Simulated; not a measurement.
## Li$_{2}$S: stationary points along a deformation path

Method: DFT LDA, scalar-relativistic, plane waves, PAW. The runs took a 420 eV cutoff, a Γ-centred 8×8×8 mesh and Gaussian smearing (0.05 eV). No spin polarisation. Energies are free energies at this smearing, counted from the undisturbed cell; pressure is positive in compression.

Reference structure (as given, not relaxed at this level; it stands at -3.0 GPa):

```
CELL_PARAMETERS angstrom
0.00000 2.85400 2.85400
2.85400 0.00000 2.85400
2.85400 2.85400 0.00000
ATOMIC_POSITIONS crystal
Li 0.25000 0.25000 0.25000
Li 0.75000 0.75000 0.75000
S 0.00000 0.00000 0.00000
```

At fixed volume and fractional coordinates, lengths along (0.577, 0.577, 0.577) are scaled against those across it; ρ is that ratio over its starting value. V = 15.498 Å³/atom. Δσ is the stress along the axis less the mean stress across it (compression positive).

| ρ | ΔE (meV/atom) | Δσ (GPa) | space group |
| --- | --- | --- | --- |
| 0.500 | 2410.7 | 158.58 | R-3m |
| 0.600 | 1019.4 | 83.60 | R-3m |
| 0.710 | 365.3 | 40.48 | R-3m |
| 0.850 | 65.8 | 13.74 | R-3m |
| 0.930 | 11.9 | 5.27 | R-3m |
| 1.000 | 0.0 | 0.00 | Fm-3m |
| 1.080 | 11.6 | -4.54 | R-3m |
| 1.200 | 60.5 | -9.70 | R-3m |
| 1.410 | 198.3 | -16.77 | R-3m |
| 1.700 | 439.2 | -20.85 | R-3m |
| 2.000 | 632.5 | -18.50 | R-3m |

Task: How does the stress give the slope of the energy, and where is the energy stationary?

Result: Along the path d ln(length) is 2/3 d ln ρ on the axis and −1/3 d ln ρ across it, so dE/d ln ρ = −(2/3) V Δσ: the energy falls with ρ where Δσ is positive. Δσ vanishes or changes sign at ρ = 1.000 (Fm-3m), a minimum at 0.0 meV/atom. Pairs of stationary points between two samples would go unseen, and could change a minimum read from distant neighbours into a maximum. At ρ = 1.000 the cell is cubic, where symmetry alone makes the stress isotropic and the slope zero.

Task: Which shear constant sets the curvature at ρ = 1?

Result: For a cubic crystal E/V = (2/3) C (ln ρ)² with C = C44, so Δσ = −2C ln ρ. The parabola of Δσ against ln ρ through ρ = 0.930, 1 and 1.080 gives C ≈ 33 GPa with the ions clamped, rough because the steps are large. It is the stress–strain coefficient at this cell's pressure of -3.0 GPa, not the zero-pressure constant.

Forces appear on the atoms along this scan, and letting them relax would lower the energy and soften the response. The gap closes along the scan, which can put kinks into the curve.

Time and hardware: 11 of the runs behind this (LDA single point; inputs of 3 atoms) needed 0.93 to 2.1 s of wall time each (median 1.7 s), on one thread (processor not recorded). The program was a development build.
